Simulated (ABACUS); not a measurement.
TiRu in ABACUS: convergence with k mesh

TiRu:

```
Ru Ti
1.0
     3.06700    0.00000    0.00000
     0.00000    3.06700    0.00000
     0.00000    0.00000    3.06700
Ru Ti
1 1
Cartesian
  0.0000 0.0000 0.0000
  1.5335 1.5335 1.5335
```

- Program: ABACUS 3.10.1
- Task: convergence study
- Functional: LDA
- Potentials or basis: PseudoDojo NC SR 0.4.1 LDA standard
- Cutoff: 1361 eV
- Density cutoff: 5442 eV
- Basis: DZP LCAO (the cutoffs set its grid)
- k mesh: 1 × 1 × 1
- Occupations: methfessel-paxton, width 0.1 eV
- Spin: no spin polarisation

These are the settings of the first run; the series varies k mesh, with any setting tied to it.

Hardware: 4 MPI ranks on Intel(R) Xeon(R) Platinum 8259CL CPU @ 2.50GHz (Skylake/Cascade Lake), on a shared host.

```
      k mesh  energy less the tightest run, at zero smearing (meV/atom)  pressure (GPa)  gap on the mesh (eV)  SCF cycles  CPU time (s)
   1 × 1 × 1                                                   -3856.35          -44.92                 2.951          10            43
   2 × 2 × 2                                                    1046.99           -2.88                 0.000          16            55
   3 × 3 × 3                                                     -44.54           -6.47                 0.493          12            41
   4 × 4 × 4                                                      44.09           -8.23                 0.000          15            55
   6 × 6 × 6                                                      17.80           -8.72                 0.000          11            54
   7 × 7 × 7                                                       4.98           -7.99                 0.000          11            54
   8 × 8 × 8                                                       1.82           -8.74                 0.000          11            54
10 × 10 × 10                                                      -3.13           -8.57                 0.000          11            76
12 × 12 × 12                                                       0.00           -8.51                 0.000          11            85
```

Against the tightest run, the pressure stays within 0.1 GPa from 10 × 10 × 10 on; the gap on the mesh stays within 0.01 eV from 4 × 4 × 4 on. Not settled before the last step: the energy (to 1 meV/atom). Meshes of other sizes hit other points, so gaps and Fermi surfaces needn't settle smoothly. The tightest run that finished is the yardstick and may itself not be fully converged.

Caveat, for the tightest run too: the atomic orbitals were generated for these runs and aren't a published set; the basis of atomic orbitals isn't converged, which shifts pressures, moduli and gaps.
